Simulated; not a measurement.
# Epitaxial strain in AlGaAs2: moduli and critical thickness

Level of theory: DFT r2SCAN, scalar-relativistic, plane waves, PAW. (500 eV cutoff, 12×12×2 k-mesh, Gaussian smearing of 0.02 eV, no spin polarisation)

Starting point, cell and atoms relaxed:

```
Al Ga As
1.0
     4.01181    0.00000    0.00000
    -2.00591    3.47433    0.00000
     0.00000    0.00000   19.65075
Al Ga As
3 3 6
Direct
  0.00000 0.00000 0.00030
  0.66667 0.33333 0.33363
  0.33333 0.66667 0.66697
  0.33333 0.66667 0.16646
  0.00000 0.00000 0.49979
  0.66667 0.33333 0.83312
  0.66667 0.33333 0.20847
  0.33333 0.66667 0.04144
  0.33333 0.66667 0.54180
  0.00000 0.00000 0.37477
  0.00000 0.00000 0.87514
  0.66667 0.33333 0.70810
```

The a-b plane is strained alike in both directions, as on a substrate, while c and the atoms relax within the symmetry that the strain leaves. Stress is positive in compression; energies are free energies at the smearing used, per atom.

```json
{"strain (%)": "-2.0", "c (Å)": "19.8375", "σ in plane (GPa)": "3.70", "ΔE (meV/atom)": "10.27"}
{"strain (%)": "+0.0", "c (Å)": "19.6507", "σ in plane (GPa)": "0.01", "ΔE (meV/atom)": "0.00"}
{"strain (%)": "+2.0", "c (Å)": "19.4779", "σ in plane (GPa)": "-3.17", "ΔE (meV/atom)": "9.33"}
```

**Question.** Get the biaxial modulus twice, from the stresses and from the energies of the innermost pair.

**Answer.** From stress: M = −Δσ/Δε = (3.70 − (-3.17)) / 0.040 = 172 GPa. Two in-plane directions each store σε/2, so the energy density is Mε²: M = (mean ΔE)/(V ε²) = 9.80 meV / (22.825 Å³ × 0.020²) × 0.16022 GPa Å³/meV = 172 GPa. The two agree.

**Question.** How does c respond, and up to what thickness can a film with 1 % or 2 % misfit stay coherent on a thick substrate?

**Answer.** c answers with ε_c = −0.46 ε. In an isotropic solid that ratio is 2ν/(1 − ν), so ν = r/(2 + r) = 0.19. A film of thickness h stores Mε²h per area, 17.2 mJ/m² per nm at 1 %. The Matthews–Blakeslee balance for pure edge misfit dislocations, h = b/(8πf(1 + ν)) × (ln(h/b) + 1), with b taken as the in-plane vector a = 4.01 Å, solved by iteration, gives 4.6 nm at f = 1 % and 1.6 nm at 2 %. This is an isotropic estimate in which the moduli cancel; the real Burgers vector, glide system, anisotropy and slow kinetics can shift it by a factor of a few, mostly upward.

Run times: 5 of the runs behind this (inputs of 12 atoms) took 2.8 to 5.5 min of wall time each (median 3.3 min), on one thread of AMD EPYC 9R45 (Zen 5) or Arm Neoverse V1. Among them: r2SCAN single point, 2.8 min; r2SCAN cell relaxation (2 runs), 4.8 to 5.5 min each. Launch command: `dft run input.yaml --threads 1 --pin off --max-ram 2560MiB --backend cpu --events-out ev --progress --plain --runs-dir out`. This isn't a like-for-like benchmark. The hosts were shared, and the program was a development build.
